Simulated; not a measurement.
Ni$_{3}$Sn$_{2}$S$_{2}$: reading a single point

```
CELL_PARAMETERS angstrom
5.38313 0.00000 0.00000
2.63605 4.69354 0.00000
2.63605 1.54285 4.43271
ATOMIC_POSITIONS crystal
Sn 0.50000 0.50000 0.50000
S 0.21500 0.21500 0.21500
S 0.78500 0.78500 0.78500
Sn 0.00000 0.00000 0.00000
Ni 0.00000 0.50000 0.50000
Ni 0.50000 0.00000 0.50000
Ni 0.50000 0.50000 0.00000
```

The numbers come from plane-wave PAW DFT: r2SCAN, collinear spin, 500 eV, 5×5×5 Γ-centred k points, fermi-dirac occupations (width 0.1 eV). Nothing was relaxed.

The state carries no moments; the state need not be the lowest.

(1) Is it stable against the elements?

(2) Is the cell too large or too small?

(3) What happens at the Fermi level?

(4) Give the Bader charges.

(5) Which atom feels the largest force, and which way?

Origin: a database entry at a rescaled volume. Caveats: the input typed no starting moments.

## Answers

(1) -0.38 eV an atom against the elements' usual phases (free molecules for gases, crystals otherwise, with no correction for O₂ or N₂), so it is bound against them; other compounds may still compete. Relaxing would lower it.

(2) The pressure is -0.5 GPa (compression positive), so with the atoms held at these fractions the cell is close to zero pressure; the forces are large, so a full relaxation may end otherwise. The principal stresses -1.3, -0.1, -0.1 GPa differ, so its shape would change too.

(3) It is a metal, with about 3.6 states/eV a cell as the mean within 0.25 eV of the Fermi level, mostly Ni d (57 %) and S p (20 %).

(4) Bader charges in e: Ni +0.08, Sn +0.68, S -0.79. In the mean Sn gives up most and S takes most.

(5) The largest is on S2 (and as large on other atoms): 0.88 eV/Å, components (0.72, 0.42, 0.30). It makes 45° with the line to a nearest neighbour, Ni5 at 2.21 Å, pointing towards it.

The run behind this (7 atoms in its input) took 64 s of wall time on one thread (processor not recorded). The program was a development build.
